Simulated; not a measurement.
## Notes on a calculation: HCl

Method: PBE, scalar-relativistic; no spin polarisation; PAW, 420 eV, Γ-centred 12×12×12 mesh, 0.05 eV Gaussian smearing. The datasets are the program's generated set soft_2.

The chain of runs began from a cell as deposited in COD, expanded in volume. The relaxation changed the space group from Fmmm to I4/mmm (read at 0.02 Å), so the results may not describe the measured structure.

Starting cell:

```
H Cl
1.0
     0.00000    2.68389    2.86449
     2.52336    0.00000    2.86449
     2.52336    2.68389    0.00000
H Cl
1 1
Direct
  0.00000 0.00000 0.00000
  0.50000 0.50000 0.50000
```

The steps in volume:

```tsv
run	level	k-mesh	kind	V (Å³/atom)	P (GPa)	E − E(final) (meV/atom)	gap on the mesh (eV)
1	PBE	12×12×12	cell and atoms relaxed	25.99	0.0	0.0	2.92
2	PBE	12×12×12	cell and atoms relaxed	25.99	0.0	0.0	2.92
```

The final structure (symmetry read at 0.01 Å). Symmetry: I4/mmm, No. 139, tetragonal system. The conventional cell has a = 5.812 Å, b = 5.812 Å, c = 3.077 Å, α = 90.00°, β = 90.00°, γ = 90.00°. H (site symmetry 4/mmm) is surrounded by 2 Cl at 1.54 Å. Cl (site symmetry 4/mmm) is surrounded by 2 H at 1.54 Å. (Shells end 15 % past the nearest neighbour.)

```json
{"atom": "H", "site": "2a", "symmetry": "4/mmm", "x": "0.0000", "y": "0.0000", "z": "0.0000"}
{"atom": "Cl", "site": "2b", "symmetry": "4/mmm", "x": "0.0000", "y": "0.0000", "z": "0.5000"}
```

- At the final geometry the gap, band path included, is 2.92 eV.
- Against the elements' standard states, run alike and uncorrected, the formation energy is -0.22 eV/atom.
- The runs in the table took roughly 2.4 core-minutes.

**Reading the result.**

Within 0.6 eV of the edges the projected states are 100 % Cl 3p at the top of the valence band and 68 % H 1s at the bottom of the conduction band. 

Semilocal functionals underestimate band gaps, commonly by a third or more.
